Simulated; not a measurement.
## Relaxing Zr₉S₁₈N

Method: DFT PBE, scalar-relativistic, plane waves, PAW. (420 eV cutoff, 2×2×2 k-mesh, shifted by half a step, Gaussian smearing of 0.01 eV, collinear spin)

What was changed: N interstitial, charge -2, atoms relaxed at the host's cell.

The starting moments were lost, and the run ended without a moment.

In a supercell of 28 atoms the defect feels its periodic images, and the cell reads as a metal on the mesh, so a level in the gap can't be told from a carrier in the bands.

Command:

```bash
dft run input.yaml --threads 4 --pin off --max-ram 10240MiB --backend cpu --events-out ev --progress --plain --runs-dir out
```

Input:

```yaml
crystal:
  lattice:
    - [5.5278124674, 3.1914840161, 6.7579086874]
    - [-5.5278124674, 3.1914840161, 6.7579086874]
    - [0.0, -6.3829680322, 6.7579086874]
  atoms:
    - { symbol: Zr, position: [0.9932816576, 0.3407485568, 0.6601019106] }
    - { symbol: Zr, position: [1.019584419, 0.7013842602, 0.3292266363] }
    - { symbol: Zr, position: [0.3281277158, 0.0115196641, 0.6654284944] }
    - { symbol: Zr, position: [-0.0105398394, -0.0105042433, -0.0136290287], spin: 0.111 }
    - { symbol: Zr, position: [0.3371453903, 0.3482857132, 0.3375610965], spin: 0.111 }
    - { symbol: Zr, position: [0.6667596799, 0.6751722356, 0.6664166514] }
    - { symbol: Zr, position: [0.3295919541, 0.7013604877, 0.0191955566] }
    - { symbol: Zr, position: [0.6658602056, 0.0115079053, 0.3277675065] }
    - { symbol: Zr, position: [0.6605702855, 0.3406693667, -0.0071603614] }
    - { symbol: S, position: [0.4753936359, 0.5097762275, 0.8230130287] }
    - { symbol: S, position: [0.4844857778, 0.8267587296, 0.4840707777] }
    - { symbol: S, position: [0.8054145007, 0.1627928181, 0.8050037267] }
    - { symbol: S, position: [0.4774231119, 0.1625184745, 0.1520607022], spin: 0.111 }
    - { symbol: S, position: [0.8234164029, 0.5097993027, 0.4749822695] }
    - { symbol: S, position: [0.1591770392, 0.8168477778, 0.806891429] }
    - { symbol: S, position: [0.807281819, 0.8168544718, 0.1588059558] }
    - { symbol: S, position: [0.1522575733, 0.1590829659, 0.4759806232], spin: 0.111 }
    - { symbol: S, position: [0.1550010454, 0.5052546482, 0.153795056], spin: 0.111 }
    - { symbol: S, position: [0.1835987116, 0.514827381, 0.5287793447] }
    - { symbol: S, position: [0.2523995562, 0.8195364447, 0.256609484], spin: 0.111 }
    - { symbol: S, position: [0.5163920109, 0.189571752, 0.5159963064] }
    - { symbol: S, position: [0.1708312165, 0.1840032245, 0.8509658488], spin: 0.111 }
    - { symbol: S, position: [0.5291617128, 0.5148178027, 0.183164714] }
    - { symbol: S, position: [0.8471619823, 0.8689706876, 0.5158280158] }
    - { symbol: S, position: [0.5161958249, 0.8689444773, 0.8467806717] }
    - { symbol: S, position: [0.850982133, 0.1855046982, 0.1662332723], spin: 0.111 }
    - { symbol: S, position: [0.847633063, 0.521433168, 0.8472427167] }
    - { symbol: "N", position: [0.134405173, -0.1312072392, 0.1340486849], spin: 0.111 }
  host:
    lattice:
      - [3.6852083116, 0.0, 0.0]
      - [-1.8426041558, 3.1914840161, 0.0]
      - [0.0, 0.0, 6.7579086874]
    atoms:
      - { symbol: Zr, position: [0.0, 0.0, 0.0] }
      - { symbol: S, position: [0.6666666667, 0.3333333333, 0.7856836291] }
      - { symbol: S, position: [0.3333333333, 0.6666666667, 0.2143163709] }
total_charge: -2
basis:
  ecutwfc: 420
  xc_grid: 2
kpoints:
  mp_grid: { grid: [2, 2, 2], shift: [0.5, 0.5, 0.5] }
hamiltonian:
  xc: pbe
scf:
  occupations: { method: gaussian, width: 0.01 }
output:
  forces: true
  stress: false
  eigenvalues: true
  populations: true
  charged_corrections:
    defect_position: [0.16666667, 0.16666667, 0.16666667]
    epsilon: [[53.0185, 0.0, 0.0], [0.0, 53.0185, 0.0], [0.0, 0.0, 3.7275]]
  write_density: true
  write_potential: true
  elf: true
  volumetric_format: npy
magnetization:
  spin_polarized: true
relax:
  adjacent_minimum: "off"
  f_tol: 0.025
  max_steps: 45
```

F is the free energy.

Steps:

```csv
step,F − F(1) (eV),largest force component (eV/Å)
1,0.0000,0.454
2,0.0142,0.351
3,-0.0395,0.091
4,-0.0408,0.086
5,-0.0414,0.015
```

Relaxed structure:

```yaml
crystal:
  lattice:
    - [5.52781, 3.19148, 6.75791]
    - [-5.52781, 3.19148, 6.75791]
    - [0.00000, -6.38297, 6.75791]
  atoms:
    - { symbol: Zr, position: [0.99425, 0.34118, 0.66085] }
    - { symbol: Zr, position: [0.01981, 0.69972, 0.32792] }
    - { symbol: Zr, position: [0.32906, 0.01076, 0.66393] }
    - { symbol: Zr, position: [0.98921, 0.98937, 0.98869] }
    - { symbol: Zr, position: [0.33591, 0.34708, 0.33542] }
    - { symbol: Zr, position: [0.66753, 0.67534, 0.66711] }
    - { symbol: Zr, position: [0.32841, 0.69971, 0.01932] }
    - { symbol: Zr, position: [0.66444, 0.01071, 0.32863] }
    - { symbol: Zr, position: [0.66142, 0.34110, 0.99378] }
    - { symbol: S, position: [0.47587, 0.50849, 0.82324] }
    - { symbol: S, position: [0.48459, 0.82440, 0.48407] }
    - { symbol: S, position: [0.80616, 0.16235, 0.80564] }
    - { symbol: S, position: [0.47788, 0.16068, 0.15025] }
    - { symbol: S, position: [0.82374, 0.50849, 0.47534] }
    - { symbol: S, position: [0.15811, 0.81638, 0.80648] }
    - { symbol: S, position: [0.80697, 0.81639, 0.15764] }
    - { symbol: S, position: [0.15072, 0.16069, 0.47733] }
    - { symbol: S, position: [0.15493, 0.50385, 0.15442] }
    - { symbol: S, position: [0.18290, 0.51660, 0.52825] }
    - { symbol: S, position: [0.25514, 0.82233, 0.25467] }
    - { symbol: S, position: [0.51705, 0.19129, 0.51659] }
    - { symbol: S, position: [0.17052, 0.18532, 0.84838] }
    - { symbol: S, position: [0.52874, 0.51659, 0.18239] }
    - { symbol: S, position: [0.84796, 0.86882, 0.51511] }
    - { symbol: S, position: [0.51556, 0.86883, 0.84747] }
    - { symbol: S, position: [0.84889, 0.18533, 0.17004] }
    - { symbol: S, position: [0.84899, 0.52407, 0.84847] }
    - { symbol: N, position: [0.13424, 0.87035, 0.13373] }
```

The run converged. The run took 2.6 min on 4 threads of Oxide Virtual Turin-like Processor (Zen 5), with other jobs on the host, peak memory 2.4 GiB.